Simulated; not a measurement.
A run on Ca that went wrong

The input below was meant for crystalline Ca, with PBE, plane waves and PAW.

```yaml
crystal:
  lattice:
    - [1.971275995, -3.39549018, 0.0]
    - [1.971275995, 3.39549018, 0.0]
    - [0.0, 0.0, 6.50911174]
  atoms:
    - { symbol: Ca, position: [0.8355866, 0.1644134, 0.25], spin: 2.0 }
    - { symbol: Ca, position: [0.1644134, 0.8355866, 0.75] }
basis:
  ecutwfc: 420
kpoints:
  mp_grid: { grid: [12, 12, 8] }
hamiltonian:
  xc: pbe
scf:
  occupations: { method: gaussian, width: 0.1 }
output:
  forces: true
  stress: true
  eigenvalues: true
  populations: true
magnetization:
  spin_polarized: false
```

The program printed:

```text
Error: inconsistent input (magnetization.spin_polarized): false but per-atom `spin:`, `per_species`, `initial_magnetization`, `magnetic_field`, or `spin_locking` is set
```

Task: Which fault does the input hold?
A. A cutoff meant in rydberg typed as eV
B. Starting moments without spin polarisation
C. An atom listed twice
D. Two atoms' positions swapped
E. A functional's name that the program doesn't know

Result: B. Moments need two spin channels. The cure is the moments removed, as this run is meant to be without spin (a magnetic crystal would need spin polarisation switched on instead).

Mended input, as a difference:

```diff
 crystal:
   atoms:
-    - { symbol: Ca, position: [0.8355866, 0.1644134, 0.25], spin: 2.0 }
+    - { symbol: Ca, position: [0.8355866, 0.1644134, 0.25] }
-magnetization:
-  spin_polarized: false
```

With the mended input the run converges and gives a pressure of -0.47 GPa, a largest force of 0.016 eV/Å, no gap.

This form isn't the element's structure at ambient conditions.